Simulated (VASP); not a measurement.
# TiNCl under changes of volume

One of the cells (17.252 Å³/atom); the others are scaled copies at fixed shape and fractional positions:

```xyz
6
Lattice="3.2357 0.0000 0.0000 0.0000 3.9249 0.0000 0.0000 0.0000 8.1507" Properties=species:S:1:pos:R:3 pbc="T T T"
Ti    1.6178    0.0000    7.3886
Ti    0.0000    1.9624    0.7622
Cl    0.0000    0.0000    5.5678
Cl    1.6178    1.9624    2.5830
N     0.0000    0.0000    0.3856
N     1.6178    1.9624    7.7652
```

- Program: VASP 6.6.1
- Functional: PBEsol
- Potentials or basis: VASP PAW PBE potentials, release 64 (Ti_sv, Cl, N)
- Cutoff: 520 eV
- k mesh: 8 × 6 × 4
- Occupations: gaussian, width 0.02 eV
- Spin: no spin polarisation

```csv
volume (Å³/atom),energy over the lowest point (meV/atom),pressure (GPa),gap on the mesh (eV),largest force (eV/Å)
16.562,11.78,5.5,0.49,0.417
16.907,2.94,2.6,0.50,0.202
17.252,0.00,0.0,0.52,0.008
17.597,?,?,?,?
17.942,9.55,-4.5,0.54,0.350
```

Task: What does the run at 17.597 Å³/atom give?

Result: Energy over the lowest point 2.37 meV/atom; pressure -2.3 GPa; gap on the mesh 0.53 eV; largest force 0.180 eV/Å.

Worked out: A Birch-Murnaghan fit of order 2 (a polynomial in V^(-2/3)) to the other rows has its minimum at 17.26 Å³/atom with B0 = V·E''(V) = 123 GPa at fixed shape and positions, which overstates the stiffness. It gives 2.37 meV/atom at 17.597 Å³/atom, against the run's 2.37, and -dE/dV = -2.3 GPa, against -2.3. A straight line through the other rows of the gap, of slope 0.644 eV per unit of ln V (its deformation potential), gives 0.53 eV, against the run's 0.53.

Energies are extrapolated to zero smearing.

Caveats: the PAW data sets were made with another functional, which shifts forces and pressure a little; this functional lacks dispersion, which binds the layers, so the pressure and a relaxed spacing across them are unreliable.

A mesh can miss the band edges.

Timing: 5 timed runs behind this (PBEsol equation of state; inputs of 6 atoms) took 41 to 46 s of wall time each (median 45 s), on 2 MPI ranks of Intel Xeon 6975P-C (Granite Rapids). Launch command: `mpirun -np 2 vasp_std > vasp.out`. The hosts were shared with other jobs, which can slow a run.
